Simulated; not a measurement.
## YAu2: strain energy, fitted

YAu2, I4/mmm, a = 3.750 Å, c = 9.075 Å. The structure is a Materials Project entry; whether it is the stable form wasn't checked. The program: PBE, PAW, 420 eV, Γ-centred 10×10×4 mesh on 6 atoms, Gaussian smearing 0.10 eV; no spin polarisation. Series: biaxial strain in the a-b plane, c and atoms relaxed; x is the strain in per cent. y is the free energy over the unstrained cell, V0 = 21.265 Å³/atom.

| x (%) | y (meV/atom) |
| --- | --- |
| -4.5 | ? |
| -3.0 | 20.02 |
| -1.5 | 5.29 |
| 0.0 | 0.00 |
| 1.5 | 4.05 |
| 3.0 | 16.61 |
| 4.5 | 36.73 |

Problem. Fit y = c2 x² + c3 x³ to the other rows, turn c2 into a modulus, and predict the missing energy.

Solution. Least squares on the rows shown. y = 2.0557 x² − 0.055445 x³. In eV per unit strain² c2 is 20.56; M is the biaxial modulus (E = M V0 ε²): 20.56 × 160.2 / (21.265) = 155 GPa. At x = -4.5 the fit asked for gives 46.68 meV/atom. The run gave 43.24 meV/atom, so the fit is 3.44 meV/atom too high, 8 % of the span of the series, against an rms of 0.33 meV/atom on the fitted rows. The row lies outside the fitted range. With a term in x⁴ added, a fit to the same known rows predicts 48.33 meV/atom, further off still.

Spin–orbit coupling is left out, which can shift energies with elements as heavy as these.

Wall time of the runs with 6 atoms in the input, where recorded: PBE single point, 9.3 s; PBE cell relaxation (6 runs), 58 to 87 s each. They ran on one thread (processor not recorded). This isn't a like-for-like benchmark. The program was a development build.
